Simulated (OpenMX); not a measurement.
# HfS2 (P-3m1) in OpenMX: further runs, part 2 of 2

OpenMX 3.8.5. Earlier steps stand in the parts before.

### Step 6. Single point, PBE, 22.23 Å³/atom (volume scaled by 0.96)

The input, HfS2.dat:

```
System.CurrrentDirectory             ./
System.Name                          HfS2
DATA.PATH                            ./DFT_DATA13
level.of.stdout                      1
level.of.fileout                     0
Species.Number                       2
<Definition.of.Atomic.Species
  Hf  Hf7.0-s3p2d2           Hf_PBE13
  S   S7.0-s2p2d1            S_PBE13
Definition.of.Atomic.Species>

Atoms.Number                         3
Atoms.SpeciesAndCoordinates.Unit     FRAC
<Atoms.SpeciesAndCoordinates
    1  Hf    0.0000000000    0.0000000000    0.0000000000   6.000  6.000
    2  S     0.3333333333    0.6666666667    0.2360479500   3.000  3.000
    3  S     0.6666666667    0.3333333333    0.7639520500   3.000  3.000
Atoms.SpeciesAndCoordinates>

Atoms.UnitVectors.Unit               Ang
<Atoms.UnitVectors
     3.5904734989    0.0000000000    0.0000000000
    -1.7952367494    3.1094412616    0.0000000000
     0.0000000000    0.0000000000    5.9737205122
Atoms.UnitVectors>

scf.XcType                           GGA-PBE
scf.SpinPolarization                 off
scf.ElectronicTemperature            580.226
scf.maxIter                          100
scf.EigenvalueSolver                 band
scf.Kgrid                            9 9 5
scf.Mixing.Type                      rmm-diisk
scf.Init.Mixing.Weight               0.05
scf.Min.Mixing.Weight                0.001
scf.Max.Mixing.Weight                0.3
scf.Mixing.History                   25
scf.Mixing.StartPulay                8
scf.criterion                        1.0e-8
MD.Type                              nomd
scf.Ngrid                            36 36 72
scf.energycutoff                     400.0
```

Potentials or basis: OpenMX 2013 PBE set, Hf7.0-s3p2d2, S7.0-s2p2d1, fixed grid of 36 × 36 × 72 points.

Launch:

```
openmx HfS2.dat -nt 1 > HfS2.std
```

Results (log left out):

| Item | Value |
| --- | --- |
| Free energy | -2041.8284 eV |
| Largest force | 1.109 eV/Å |
| Band gap on the k mesh | 1.05 eV, indirect (least direct gap 1.86 eV) |
| Mulliken charges | Hf +0.76; S -0.38 e |

Caveat: Mulliken charges move with the basis; spin-orbit coupling is left out, which moves the levels of the heavy elements; an odd mesh through Γ misses points on the zone boundary, where band edges often lie; this functional lacks dispersion, which binds the layers, so the pressure and a relaxed spacing across them are unreliable; the basis of atomic orbitals isn't converged, which shifts pressures, moduli and gaps; forces of over 1 eV/Å show positions far from the minimum, so gaps and moduli don't describe the material at rest.

### Step 7. Single point, PBE, 24.08 Å³/atom (volume scaled by 1.04)

Changes to HfS2.dat since step 6:

```diff
@@ -21,5 +21,5 @@
 <Atoms.UnitVectors
-     3.5904734989    0.0000000000    0.0000000000
-    -1.7952367494    3.1094412616    0.0000000000
-     0.0000000000    0.0000000000    5.9737205122
+     3.6875599907    0.0000000000    0.0000000000
+    -1.8437799954    3.1935206299    0.0000000000
+     0.0000000000    0.0000000000    6.1352500619
 Atoms.UnitVectors>
```

Launch:

```
openmx HfS2.dat -nt 1 > HfS2.std
```

Results (log left out):

| Item | Value |
| --- | --- |
| Free energy | -2041.9429 eV |
| Largest force | 0.059 eV/Å |
| Band gap on the k mesh | 1.13 eV, indirect (least direct gap 1.87 eV) |
| Mulliken charges | Hf +0.77; S -0.39 e |

Caveat: Mulliken charges move with the basis; spin-orbit coupling is left out, which moves the levels of the heavy elements; an odd mesh through Γ misses points on the zone boundary, where band edges often lie; this functional lacks dispersion, which binds the layers, so the pressure and a relaxed spacing across them are unreliable; the basis of atomic orbitals isn't converged, which shifts pressures, moduli and gaps.

### Step 8. Single point, PBE, 21.77 Å³/atom (volume scaled by 0.94)

Changes to HfS2.dat since step 7:

```diff
@@ -21,5 +21,5 @@
 <Atoms.UnitVectors
-     3.6875599907    0.0000000000    0.0000000000
-    -1.8437799954    3.1935206299    0.0000000000
-     0.0000000000    0.0000000000    6.1352500619
+     3.5653644711    0.0000000000    0.0000000000
+    -1.7826822356    3.0876962057    0.0000000000
+     0.0000000000    0.0000000000    5.9319448761
 Atoms.UnitVectors>
```

Launch:

```
openmx HfS2.dat -nt 1 > HfS2.std
```

The run converged. Its results:

```yaml
Free_energy: -2041.7510 eV
Largest_force: 1.420 eV/Å
Band_gap_on_the_k_mesh: 1.02 eV, indirect (least direct gap 1.86 eV)
Mulliken_charges: Hf +0.75; S -0.38 e
```

Caveat: Mulliken charges move with the basis; spin-orbit coupling is left out, which moves the levels of the heavy elements; an odd mesh through Γ misses points on the zone boundary, where band edges often lie; this functional lacks dispersion, which binds the layers, so the pressure and a relaxed spacing across them are unreliable; the basis of atomic orbitals isn't converged, which shifts pressures, moduli and gaps; forces of over 1 eV/Å show positions far from the minimum, so gaps and moduli don't describe the material at rest.

### Step 9. Single point, PBE, 24.55 Å³/atom (volume scaled by 1.06)

Changes to HfS2.dat since step 8:

```diff
@@ -21,5 +21,5 @@
 <Atoms.UnitVectors
-     3.5653644711    0.0000000000    0.0000000000
-    -1.7826822356    3.0876962057    0.0000000000
-     0.0000000000    0.0000000000    5.9319448761
+     3.7110482672    0.0000000000    0.0000000000
+    -1.8555241336    3.2138620741    0.0000000000
+     0.0000000000    0.0000000000    6.1743291414
 Atoms.UnitVectors>
```

Potentials or basis: OpenMX 2013 PBE set, Hf7.0-s3p2d2, S7.0-s2p2d1, fixed grid of 36 × 36 × 72 points.

Launch:

```
openmx HfS2.dat -nt 1 > HfS2.std
```

Results (log left out):

| Quantity | Value |
| --- | --- |
| Free energy | -2041.9311 eV |
| Largest force | 0.161 eV/Å |
| Band gap on the k mesh | 1.15 eV, indirect (least direct gap 1.87 eV) |
| Mulliken charges | Hf +0.78; S -0.39 e |

Caveat: Mulliken charges move with the basis; spin-orbit coupling is left out, which moves the levels of the heavy elements; an odd mesh through Γ misses points on the zone boundary, where band edges often lie; this functional lacks dispersion, which binds the layers, so the pressure and a relaxed spacing across them are unreliable; the basis of atomic orbitals isn't converged, which shifts pressures, moduli and gaps.

### Step 10. Equation of state, PBE

Potentials or basis: OpenMX 2013 PBE set, Hf7.0-s3p2d2, S7.0-s2p2d1, fixed grid of 36 × 36 × 72 points.

This step only gathers the single runs of the series.

What came out:

```yaml
Equilibrium_volume: 23.94 Å³/atom
Bulk_modulus_at_fixed_shape_and_positions: 90 GPa
Pressure_derivative_of_the_bulk_modulus: 3.9
```

Energy against volume, from the lowest point:
```csv
volume (Å³/atom),energy (meV/atom)
21.768,63.94
22.231,38.14
22.694,19.45
23.157,7.26
23.620,0.96
24.084,0.00
24.547,3.92
```

Caveat: volumes in these bases differ from converged ones by about 1 %, for some elements by several; the cell was scaled at fixed shape and fractional positions, which overstates the stiffness of a crystal with free parameters, most of all of layers and chains; this functional lacks dispersion, which binds the layers, so the pressure and a relaxed spacing across them are unreliable; the basis of atomic orbitals isn't converged, which shifts pressures, moduli and gaps.

### Step 11. Against experiment

Step 2. Against the measured gap of HfS2, 1.96 eV (indirect; quoted in “Stress-Tuned Optical Transitions in Layered 1T-MX2 (M=Hf, Zr, Sn; X=S, Se) Crystals”, 2022, pmc:9565717), the calculated 1.07 eV is off by -0.89 eV. Spin-orbit coupling on Hf is left out. The value is that of PBE in an atomic basis (OpenMX 2013 PBE set, Hf7.0-s3p2d2, S7.0-s2p2d1, grid cutoff 400 Ry), whose error adds to the functional's,, without temperature or zero-point motion. Semilocal functionals fall short of measured gaps as a rule. The cell is a database's relaxed one, not the measured one, which moves gaps too.
